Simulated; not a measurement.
The calculation used an electronic-structure code, DFT PBE, scalar-relativistic, plane waves, PAW. All cells share a 420 eV cutoff and Γ-centred k meshes spaced at most about 0.3 Å⁻¹ (about 0.25 or finer for metals, 2π included). No spin polarisation.

These are static total energies at zero pressure.

Two forms of HfSi were relaxed alike.

A.

Space group Fm-3m (No. 225). a = 5.355 Å, b = 5.355 Å, c = 5.355 Å, α = 90.00°, β = 90.00°, γ = 90.00°
| atom | site | symmetry | x | y | z |
| --- | --- | --- | --- | --- | --- |
| Hf | 4b | m-3m | 0.5000 | 0.0000 | 0.0000 |
| Si | 4a | m-3m | 0.0000 | 0.0000 | 0.0000 |

B.

Space group Pnma (No. 62). a = 6.897 Å, b = 3.795 Å, c = 5.248 Å, α = 90.00°, β = 90.00°, γ = 90.00°
```json
{"atom": "Hf", "site": "4c", "symmetry": ".m.", "x": "0.6757", "y": "0.2500", "z": "0.3736"}
{"atom": "Si", "site": "4c", "symmetry": ".m.", "x": "0.5431", "y": "0.2500", "z": "0.8599"}
```

Question: Which would you expect to be lower, and how large is the difference?

Answer: B is lower, by 251 meV/atom. A has the rock salt type, space group Fm-3m (No. 225), 19.2 Å³/atom and no gap on its mesh; B has the FeB type, space group Pnma (No. 62), 17.2 Å³/atom and no gap. Counting Si atoms around Hf (those within 1.25 times the shortest such distance or 1.15 times the sum of covalent radii), A has Hf 6 and B has Hf 7. B holds Si–Si chains (shortest 2.47 Å); in A the shortest Si–Si distance is 3.79 Å. The denser one is the lower, and pressure would at first widen the difference. Origin: A, invented; B, reached from a cell as deposited in COD, among other starts.

Spin–orbit coupling, which can matter for Hf, is left out. Cells relaxed within their symmetry can be saddle points.
